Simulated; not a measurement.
# CuCl (P6_3mc): reference runs

Reference runs on CuCl: the cell as given.

All numbers are computed with an electronic-structure code; they aren't measurements. Logs are shortened: lines on timing, memory, paths and dates and some standing lists are left out, and cuts for length are marked.

### 1 Starting point

The structure is hexagonal, space group P6_3mc (No. 186). The conventional cell has a = 3.910 Å, b = 3.910 Å, c = 6.420 Å, α = 90.00°, β = 90.00°, γ = 120.00°. Cu (site symmetry 3m) has 4 Cl at 2.38 to 2.47 Å as nearest neighbours. Cl (site symmetry 3m) has 4 Cu at 2.38 to 2.47 Å as nearest neighbours.

### 2 Single point, PBEsol

File input.yaml:

```yaml
crystal:
  lattice:
    - [3.91, 0.0, 0.0]
    - [-1.955, 3.3861593288, 0.0]
    - [0.0, 0.0, 6.42]
  atoms:
    - { symbol: Cu, position: [0.6666666667, 0.3333333333, 0.5] }
    - { symbol: Cu, position: [0.3333333333, 0.6666666667, 0.0] }
    - { symbol: Cl, position: [0.6666666667, 0.3333333333, 0.885] }
    - { symbol: Cl, position: [0.3333333333, 0.6666666667, 0.385] }
hamiltonian:
  xc: pbesol
  pseudopotentials: { kind: paw }
kpoints:
  mp_grid: { grid: [8, 8, 4] }
scf:
  occupations: { method: fermi_dirac, width: 0.05 }
output:
  forces: true
  stress: true
  eigenvalues: true
  write_density: true
  write_potential: true
  elf: true
  volumetric_format: npy
```

Potentials or basis: built-in PAW.

Launch:

```console
dft run input.yaml --threads 2 --pin off --max-ram 5632MiB --backend cpu --events-out ev --progress --plain --runs-dir out
```

Output:

```text
Warning: RAYON_NUM_THREADS=2 ignored (pool sized by the plan → 2); use --threads N
Engine: dft, aarch64-unknown-linux-gnu
Pseudopotentials: kind: paw
Pseudopotential: Cu, paw, valence charge 19, recommended cutoff 420 eV (normal), Cu.paw
Pseudopotential: Cl, paw, valence charge 7, recommended cutoff 420 eV (normal), Cl.paw
Functional definition: PBEsol
  exchange = pbesol_x
  correlation = pbesol_c
Crystal: 4 atoms, lattice volume = 85.000 Å³
Basis set: ecut = 420 eV, 1689 PW (Γ), exchange–correlation on 54×54×90 points (8 copies of the dense FFT grid, shifted against one another)
Bands: 32, of which v1, the nominal top of the filled ones, is band 26 counted from 1 (25 counted from 0)
Symmetry: 12 space group operations
Space group: P63mc (ITA 186), of the structure as read, at distance tolerance 4.4e-5 Å
k-points: 30 of 256 (time reversal used)
Non-local potential: Cu, projectors of the file, l = 0: 3, l = 1: 2, l = 2: 3, l = 3: 1
Non-local potential: Cl, projectors of the file, l = 0: 2, l = 1: 2, l = 2: 2
PAW form: soft (Blöchl's): semilocal exchange-correlation on the pseudo side does not see the compensation charge
PAW frozen core: Cu, regenerated for the run's functional, and the local potential with it (the file was generated under x = pbe(κ = 0.804, μ = 0.2195149727645171), c = pbe(β = 0.06672455060314922))
PAW frozen core: Cl, regenerated for the run's functional, and the local potential with it (the file was generated under x = pbe(κ = 0.804, μ = 0.2195149727645171), c = pbe(β = 0.06672455060314922))
PAW one-centre angular grid: Cu, 590 points (default); XC on 64 Gauss nodes
PAW one-centre angular grid: Cl, 110 points (default); XC on 64 Gauss nodes
Initial density: superposition of atomic densities (neutral atoms: chi_scale 0, normalization atom), corrected by the library's trained network
Initial wavefunctions: pseudopotential atomic-orbital guess
Functional: x = pbesol(κ = 0.804, μ = 0.12345679012345678), c = pbesol(β = 0.046)
SCF iter   1: F=—  HF=-15300.401723 eV  |F-HF|=—  |Δ(HF+E_count)|=         —  Δρ=9.70e-3  dr2=5.43e-2  ethr=1.77e-3  ⟨swp⟩=6.4  Hψ=4143  notcnv=0
preconditioner: auto → Resta (q_TF=auto, 2.514 Å⁻¹)  ε∞=8.0  [insulator: Δε(μ)=0.231 eV  Ē_g=9.151 eV  σ=0.050 eV  W_gap=0.76  n_scr=22 (ndim 8)  ℏωp=24.2 eV  f_vac=0.165  D(μ)=0.06/eV (n_scr^D=0)  ε∞_Penn≈8.0]
SCF iter   2: F=—  HF=-15300.393730 eV  |F-HF|=—  |Δ(HF+E_count)|=   7.99e-3  Δρ=5.82e-3  dr2=2.02e-2  ethr=1.04e-4  ⟨swp⟩=2.9  Hψ=2072  notcnv=0  defer=56
SCF iter   3: F=—  HF=-15300.387448 eV  |F-HF|=—  |Δ(HF+E_count)|=   6.28e-3  Δρ=2.29e-3  dr2=4.42e-3  ethr=3.89e-5  ⟨swp⟩=3.0  Hψ=1808  notcnv=0  defer=56
SCF iter   4: F=—  HF=-15300.386459 eV  |F-HF|=—  |Δ(HF+E_count)|=   9.88e-4  Δρ=5.35e-4  dr2=3.26e-4  ethr=8.51e-6  ⟨swp⟩=3.0  Hψ=1619  notcnv=0  defer=56
SCF iter   5: F=—  HF=-15300.386540 eV  |F-HF|=—  |Δ(HF+E_count)|=   8.08e-5  Δρ=1.37e-4  dr2=2.57e-5  ethr=6.28e-7  ⟨swp⟩=2.0  Hψ=1345  notcnv=0  defer=56
SCF iter   6: F=—  HF=-15300.386567 eV  |F-HF|=—  |Δ(HF+E_count)|=   2.66e-5  Δρ=3.92e-5  dr2=1.53e-6  ethr=4.95e-8  ⟨swp⟩=2.0  Hψ=1444  notcnv=0  defer=56
SCF iter   7: F=—  HF=-15300.386569 eV  |F-HF|=—  |Δ(HF+E_count)|=   2.11e-6  Δρ=3.16e-5  dr2=7.77e-7  ethr=2.94e-9  ⟨swp⟩=2.0  Hψ=1385  notcnv=0  defer=56
SCF iter   8: F=-15300.386569 eV  HF=-15300.386569 eV  |F-HF|=3.40e-8  |Δ(HF+E_count)|=   5.62e-7  Δρ=5.73e-6  dr2=2.19e-8  ethr=1.92e-10  ⟨swp⟩=9.9  Hψ=6848  notcnv=0
SCF 1 converged in 8 iterations: F = -15300.386569 eV  dr2 = 2.19e-8
SCF converged after 8 iterations
Free energy (F): -15300.386569 eV
Harris-Foulkes:  -15300.386569 eV  (|F-HF|=3.40e-8)
Internal energy: -15300.386262 eV  (E = F + TS)
E sigma→0 (E₀):  -15300.386416 eV
Entropy (-TS):   -0.000308 eV (-0.077 meV/atom)
Fermi energy:    6.581663 eV
--- Per-component energies (eV) ---
  E_band       = -1077.983421
  E_kinetic    = 920.406520
  E_local      = -11972.093905  (includes V_loc(G=0)·N_el)
  E_nonlocal   = 880.110556
  E_hartree    = 5256.566439
  E_xc         = -382.085828
  E_vxc        = -463.158900  (∫ρ·V_xc dr)
  E_paw        = -4570.304820  (= ΣΔE_a)
  E_vpaw       = -956.369750  (= ΣTr[D̂ρ^β])
  E_aug_tail   = 0.000757  (compensation charges beyond the density's cutoff)
  E_ewald      = -5433.555249
  E_core_change = 0.569269  (= ΣΔE_core)
  E_smearing   = -0.000308  (= −TS)
  E_closure    = 0.000000  (closes the sum)
  Σ components = -15300.386569   (vs F -15300.386569, Δ=0.00e0)
--- Forces (eV/Å), atoms counted from 1 ---
  atom   1  Cu    -0.00000000     0.00000000     0.02495311
  atom   2  Cu    -0.00000000    -0.00000000     0.02495311
  atom   3  Cl     0.00000000    -0.00000000    -0.02493995
  atom   4  Cl     0.00000000     0.00000000    -0.02493995
  max |Σ_I F_I| component: 2.63e-5 eV/Å
--- Stress (GPa, compression-positive) ---
       -5.852028       0.000000      -0.000000
        0.000000      -5.852028      -0.000000
       -0.000000      -0.000000      -6.019758
  P = ⅓ Tr σ = -5.9079 GPa (-59.079 kbar)
--- Band table (eV; the first three rows and the last of 30) ---
  k-point 0: bands = ["-104.2568", "-104.2567", "-61.8391", "-61.8391", "-61.8390", "-61.8390", "-61.8353", "-61.8350", "-10.3079", "-9.9350", "0.1749", "1.6038", "1.6038", "1.6600", "1.6600", "1.8495", "4.9425", "4.9425", "5.1201", "5.1201", "5.1875", "5.9421", "5.9421", "6.1436", "6.3690", "6.3690", "6.7055", "8.8034", "12.7431", "12.8953", "12.8953", "13.0852"]
  k-point 1: bands = ["-104.2568", "-104.2567", "-61.8391", "-61.8391", "-61.8390", "-61.8390", "-61.8352", "-61.8350", "-10.2561", "-9.9926", "0.3691", "1.5263", "1.6105", "1.6105", "1.6502", "1.6502", "4.9746", "4.9746", "5.1018", "5.1018", "5.3125", "5.8977", "5.9964", "5.9964", "6.2999", "6.2999", "7.3482", "8.7468", "12.3189", "12.5295", "12.9390", "12.9390"]
  k-point 2: bands = ["-104.2567", "-104.2567", "-61.8390", "-61.8390", "-61.8390", "-61.8390", "-61.8351", "-61.8351", "-10.1273", "-10.1273", "0.8895", "0.8895", "1.6288", "1.6288", "1.6288", "1.6288", "5.0448", "5.0448", "5.0448", "5.0448", "5.5964", "5.5964", "6.1410", "6.1410", "6.1410", "6.1410", "8.3038", "8.3038", "11.9645", "11.9645", "13.1608", "13.1608"]
  k-point 29: bands = ["-104.2567", "-104.2567", "-61.8392", "-61.8392", "-61.8392", "-61.8392", "-61.8351", "-61.8351", "-9.8334", "-9.8334", "0.3034", "0.3034", "1.0658", "1.0658", "1.7970", "1.7970", "4.8859", "4.8859", "5.1125", "5.1125", "5.2396", "5.2396", "5.3647", "5.3647", "5.6253", "5.6253", "10.3505", "10.3505", "11.8263", "11.8263", "12.3545", "12.3545"]
```

rho_z.tsv:

```text
# z_ang	rho[e/angstrom^3]
# format = dft-planar-average/11
# lattice	3.910000000	0.000000000	0.000000000
# lattice	-1.955000000	3.386159329	0.000000000
# lattice	0.000000000	0.000000000	6.420000000
# sites	4
# site	29	1.955000000	1.128719776	3.210000000
# site	29	0.000000000	2.257439553	0.000000000
# site	17	1.955000000	1.128719776	5.681700000
# site	17	0.000000000	2.257439553	2.471700000
0.000000	2.182770e0
0.142667	1.818212e0
0.285333	1.144945e0
0.428000	5.999735e-1
0.570667	2.981724e-1
0.713333	1.564785e-1
[... 37 lines left out ...]
6.134667	1.371935e0
6.277333	1.941147e0
```

v_z.tsv:

```text
# z_ang	v_es[eV]	v_tot[eV]
# format = dft-planar-average/11
# xc	pbesol
# density_cutoff_ev	1680
# datasets	Cu=:simpson_from_first_knot:soft:shift=-1116002	Cl=:simpson_from_first_knot:soft:shift=-342430
# lattice	3.910000000	0.000000000	0.000000000
# lattice	-1.955000000	3.386159329	0.000000000
# lattice	0.000000000	0.000000000	6.420000000
# sites	4
# site	29	1.955000000	1.128719776	3.210000000
# site	29	0.000000000	2.257439553	0.000000000
# site	17	1.955000000	1.128719776	5.681700000
# site	17	0.000000000	2.257439553	2.471700000
0.000000	-1.017658e0	-1.246184e1
0.142667	3.633686e-1	-1.043961e1
0.285333	1.782978e0	-8.202810e0
0.428000	3.481366e0	-5.604526e0
0.570667	5.402146e0	-2.753852e0
0.713333	7.229018e0	-4.884366e-2
[... 37 lines left out ...]
6.134667	-3.253801e0	-1.531467e1
6.277333	-2.362680e0	-1.422928e1
```

Wall time 6.5 s (2 threads of Arm Neoverse V1, shared host); peak memory 0.35 GiB.

What came out:

```yaml
Free_energy: -15300.3866 eV
Pressure: -5.9 GPa
Largest_force: 0.025 eV/Å
Band_gap_on_the_k_mesh: 0.34 eV, direct
```

Forces in eV/Å, atoms in the order of the input:
```
Cu   0.000  0.000  0.025
Cu   0.000  0.000  0.025
Cl   0.000  0.000 -0.025
Cl   0.000  0.000 -0.025
```

Levels at points of the mesh, in eV from the valence-band top:
```csv
k point,band 22,band 23,band 24,band 25,band 26,band 27,band 28,band 29,band 30,band 31
"(0.00, 0.00, 0.00)",-0.43,-0.43,-0.23,0.00,0.00,0.34,2.43,6.37,6.53,6.53
"(0.00, 0.00, -0.50)",-0.77,-0.23,-0.23,-0.23,-0.23,1.93,1.93,5.60,5.60,6.79
"(0.00, -0.50, 0.00)",-1.18,-1.00,-1.00,-0.58,-0.57,3.11,3.79,4.64,5.44,7.14
"(0.00, -0.50, -0.50)",-1.26,-0.80,-0.80,-0.77,-0.77,3.16,3.16,5.05,5.05,7.10
```

Caveat: the PAW data sets come from PBE, with cores solved anew for the run's functional, which leaves a small shift of forces and pressure. PBEsol gaps usually lie below the measured ones, often by a third to a half.
